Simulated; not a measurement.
CO2 on a (110) slab of InP (F-43m (No. 216)), 4 planes, outer planes InP (top) and InP (bottom), 1 a cell of 49.1 Å², relaxed and still whole (its atoms last):

```yaml
crystal:
  lattice:
    - [8.33479, 0.00000, 0.00000]
    - [0.00000, 5.89359, 0.00000]
    - [0.00000, 0.00000, 24.25109]
  atoms:
    - { symbol: In, position: [0.25000, 0.50000, 0.32988] }
    - { symbol: In, position: [0.75000, 0.50000, 0.32988] }
    - { symbol: P, position: [0.50000, 0.25000, 0.32988] }
    - { symbol: P, position: [0.00000, 0.25000, 0.32988] }
    - { symbol: In, position: [0.50000, 0.00000, 0.41580] }
    - { symbol: In, position: [0.00000, 0.00000, 0.41580] }
    - { symbol: P, position: [0.75000, 0.75000, 0.41580] }
    - { symbol: P, position: [0.25000, 0.75000, 0.41580] }
    - { symbol: In, position: [0.75009, 0.50216, 0.50545] }
    - { symbol: In, position: [0.25006, 0.50391, 0.50614] }
    - { symbol: P, position: [0.00048, 0.25413, 0.50242] }
    - { symbol: P, position: [0.49967, 0.25410, 0.50249] }
    - { symbol: In, position: [0.00266, 0.93971, 0.57258] }
    - { symbol: In, position: [0.49763, 0.93948, 0.57261] }
    - { symbol: P, position: [0.25010, 0.71939, 0.59868] }
    - { symbol: P, position: [0.75015, 0.72456, 0.59648] }
    - { symbol: O, position: [0.61366, 0.24663, 0.67248] }
    - { symbol: C, position: [0.75412, 0.24973, 0.67140] }
    - { symbol: O, position: [0.89469, 0.24519, 0.67098] }
```

These are results of an electronic-structure code, DFT PBE+D3(BJ), scalar-relativistic, plane waves, PAW, not measurements. Settings: cutoff 420 eV, Γ-centred mesh 2×3×1 on the computed 19-atom cell, Gaussian smearing of 0.05 eV; no spin polarisation. The cell repeats along c with a dipole correction in the vacuum.

It binds with 0.31 eV a molecule against the clean slab and the free molecule (no zero-point or thermal terms); its shortest contact is O–In 3.12 Å. Take first-order desorption with no barrier to adsorption, no reaction on the face and an assumed prefactor of 10^13 s⁻¹.

Question: How long does a molecule stay at 400 K?

Answer: τ = ν⁻¹·exp(E/k_BT) with k_BT = 0.0345 eV: E/k_BT = 9.0, so τ ≈ 8×10^-10 s. At about one hit a site a second (10⁻⁶ mbar) the coverage is near τ × 1 s⁻¹, so a layer needs more than atmospheric pressure.

Question: Where does its peak lie in a desorption experiment heated at 1 K/s?

Answer: The peak obeys E/(k_B·T_p²) = (ν/β)·exp(−E/k_BT_p). Solving gives T_p ≈ 115 K (E/k_BT_p = 31.2). An error of 0.1 eV in E moves it by about 37 K, and larger molecules have larger prefactors, which lowers it.

Question: Is this physisorption or chemisorption?

Answer: The tightest contact, O–In 3.12 Å, is 1.50 times the sum of covalent radii, and deformation and lateral interaction add up to +0.01 eV; about 0.02 e cross the plane between them. This is physisorption.

The clean reference is an ideal cut relaxed in this small cell. Real faces with dangling bonds reconstruct or are passivated, and a lower clean face would weaken the binding, shorten τ and lower T_p.

Wall-clock times, where recorded: PBE+D3(BJ) cell relaxation (2 atoms), 3.2 s on 4 threads; PBE+D3(BJ) single point (3 runs, 3 to 19 atoms), 2.2 to 14 s each on 4 threads; PBE+D3(BJ) relaxation (5 runs, 3 to 19 atoms), 48 s to 8.3 min each on 1 to 4 threads. They ran on various Arm Neoverse and Intel Xeon processors (where recorded). Launch command of the longest: `dft run input.yaml --threads 4 --pin off --max-ram 12288MiB --backend cpu --events-out ev --progress --plain --runs-dir out`. Each time covers all that its run computed. Some hosts were shared, so the times are rough. The program was a development build.
